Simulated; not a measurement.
The system is EuCd2As2.

```
Eu Cd As
1.0
     4.47037    0.00000    0.00000
    -2.23518    3.87145    0.00000
     0.00000    0.00000    7.27757
Eu Cd As
1 2 2
Direct
  0.00000 0.00000 0.00000
  0.33333 0.66667 0.63476
  0.66667 0.33333 0.36524
  0.33333 0.66667 0.24426
  0.66667 0.33333 0.75574
```

The cell is a database's computed one.

```yaml
Program: an electronic-structure code
Task: relaxation of cell and atoms
Functional: revPBE
Potentials_or_basis: built-in PAW
Cutoff: "420 eV (not typed: the program's choice for these potentials)"
k_mesh: 7 × 7 × 4
Occupations: fermi-dirac, width 0.05 eV
Spin: collinear spin, ferromagnetic start
Starting_moments: "[7.0, 0.0, 0.0, 0.0, 0.0] μB"
```

At the start: volume 25.19 Å³/atom.

How do energy, volume and symmetry change on relaxing?

It ends after 5 steps and the volume is 26.36 Å³/atom (+4.7 %); space group P-3m1 (No. 164, to 0.05 Å); moment 6.95 μB per cell.

The path:
| step | energy change (eV) | largest force (eV/Å) | volume (Å³) |
| --- | --- | --- | --- |
| 1 | 0.0000 | 0.1847 | 125.95 |
| 2 | -0.0219 | 0.1911 | 134.66 |
| 3 | -0.0440 | 0.0344 | 132.17 |
| 4 | -0.0446 | 0.0088 | 131.82 |
| 5 | -0.0466 | 0.0091 | 131.82 |

Final structure:
```
Eu Cd As
1.0
     4.54899    0.00000    0.00000
    -2.27450    3.93954    0.00000
     0.00000    0.00000    7.35574
Eu Cd As
1 2 2
Cartesian
  0.0000 0.0000 0.0000
  0.0000 2.6264 4.6762
  2.2745 1.3132 2.6795
  0.0000 2.6264 1.7844
  2.2745 1.3132 5.5714
```

Caveat: the plane-wave basis is chosen anew once the cell has moved, so the energies of steps on either side of that aren't comparable; a cell with one magnetic atom can't hold antiferromagnetic order, which such compounds often take; without U or exact exchange the f levels are misplaced, which can shift volumes; the PAW data sets come from PBE, with cores solved anew for the run's functional, which leaves a small shift of forces and pressure.

The revPBE cell relaxation behind this (5 atoms in its input) needed 2.2 min of wall time on 2 threads of Intel Xeon at 2.5 GHz (Skylake/Cascade Lake), with a peak memory of 0.69 GiB. Command: `dft run input.yaml --threads 2 --pin off --max-ram 5632MiB --backend cpu --events-out ev --progress --plain --runs-dir out`. The host was shared with other jobs. The program was a development build.
